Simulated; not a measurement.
# TlBr under changes of volume

One of the cells (31.522 Å³/atom); the others are scaled copies at fixed shape and fractional positions:

```xyz
2
Lattice="3.9800 0.0000 0.0000 0.0000 3.9800 0.0000 0.0000 0.0000 3.9800" Properties=species:S:1:pos:R:3 pbc="T T T"
Tl    0.0000    0.0000    0.0000
Br    1.9900    1.9900    1.9900
```

```yaml
Program: an electronic-structure code
Functional: PBEsol
Potentials_or_basis: built-in PAW
Cutoff: "420 eV (not typed: the program's choice for these potentials)"
k_mesh: 7 × 7 × 7
Occupations: fermi-dirac, width 0.05 eV
Spin: no spin polarisation
```

| volume (Å³/atom) | energy over the lowest point (meV/atom) | pressure (GPa) | gap on the mesh (eV) |
| --- | --- | --- | --- |
| 29.631 | 0.15 | 0.3 | 2.10 |
| 30.262 | 0.00 | -0.2 | 2.13 |
| 30.892 | 1.96 | -0.7 | 2.16 |
| 31.522 | ? | ? | ? |
| 32.153 | 11.21 | -1.6 | 2.22 |
| 32.783 | 18.06 | -1.9 | 2.24 |
| 33.414 | 26.15 | -2.2 | 2.27 |

Task: What does the run at 31.522 Å³/atom give?

Result: Energy over the lowest point 5.78 meV/atom; pressure -1.2 GPa; gap on the mesh 2.19 eV.

Worked out: A Birch-Murnaghan fit of order 3 (a polynomial in V^(-2/3)) to the other rows has its minimum at 29.99 Å³/atom with B0 = V·E''(V) = 27 GPa and B' = 5.3. It gives 5.77 meV/atom at 31.522 Å³/atom, against the run's 5.78, and -dE/dV = -1.2 GPa, against -1.2. A straight line through the other rows of the gap, of slope 1.41 eV per unit of ln V (its deformation potential), gives 2.19 eV, against the run's 2.19.

Energies are extrapolated to zero smearing.

Caveats: odd divisions of the mesh miss points on the zone boundary, where band edges often lie, so the gap on the mesh can be too wide; spin-orbit coupling is left out, which as a rule narrows the gap of such compounds by several tenths of an eV; the PAW data sets come from PBE, with cores solved anew for the run's functional, which leaves a small shift of forces and pressure.

A mesh can miss the band edges.

Timing: 7 timed runs behind this (PBEsol single point; inputs of 2 atoms) took 1.3 to 2 s of wall time each (median 1.5 s), on one thread of Intel Xeon at 2.3 GHz. Launch command: `dft run input.yaml --threads 1 --pin off --max-ram 3584MiB --backend cpu --events-out ev --progress --plain --runs-dir out`. The hosts were shared, so the times are rough. The program was a development build.
